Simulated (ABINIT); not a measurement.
Crystal: VRu.

```xyz
2
Lattice="2.9440 0.0000 0.0000 0.0000 2.9440 0.0000 0.0000 0.0000 3.1260" Properties=species:S:1:pos:R:3 pbc="T T T"
Ru    0.0000    0.0000    0.0000
V     1.4720    1.4720    1.5630
```

- Program: ABINIT 10.8.3 (patched build)
- Task: single point
- Functional: PBE
- Potentials or basis: JTH PAW PBE v2.0
- Cutoff: 408 eV
- k mesh: 9 × 9 × 9
- Occupations: fermi-dirac, width 0.05 eV
- Spin: collinear spin, ferromagnetic start
- Starting moments: [1.0, 2.0] μB

On this cell: pressure 1.6 GPa; largest force under 0.003 eV/Å; net moment 0.40 μB per cell; site moments Ru +0.01; V +0.35 μB; band gap on the k mesh none (metal or under the smearing width).

The same run follows on a disturbed copy (atoms moved at random, drawn with an rms of 0.05 Å):

```
CELL_PARAMETERS angstrom
2.94400 0.00000 0.00000
0.00000 2.94400 0.00000
0.00000 0.00000 3.12600
ATOMIC_POSITIONS crystal
Ru 0.01096 0.99818 0.99825
V 0.49308 0.46526 0.50695
```

**Question.** What changes?

**Answer.** The energy (extrapolated to zero smearing) moves by +6.2 meV/atom; pressure 2.4 GPa; largest force 0.271 eV/Å; net moment 0.39 μB per cell; site moments Ru +0.01; V +0.34 μB; band gap on the k mesh none (metal or under the smearing width).

Forces on the atoms (eV/Å):
```
Ru  -0.133 -0.232  0.045
V    0.133  0.232 -0.045
```

Stress tensor (GPa, compression positive):
```
 4.35  0.34 -0.07
 0.34  3.85 -0.13
-0.07 -0.13 -0.92
```

Caveats: small starting moments can end in a higher magnetic state in this program.

Time and hardware: of two timed runs behind this (PBE single point; inputs of 2 atoms), the shorter took 92 s of wall time and the longer 6 min, on one thread of Arm Neoverse V1. Launch command: `abinit run.abi > log 2>&1`. The hosts were shared with other jobs, which can slow a run.
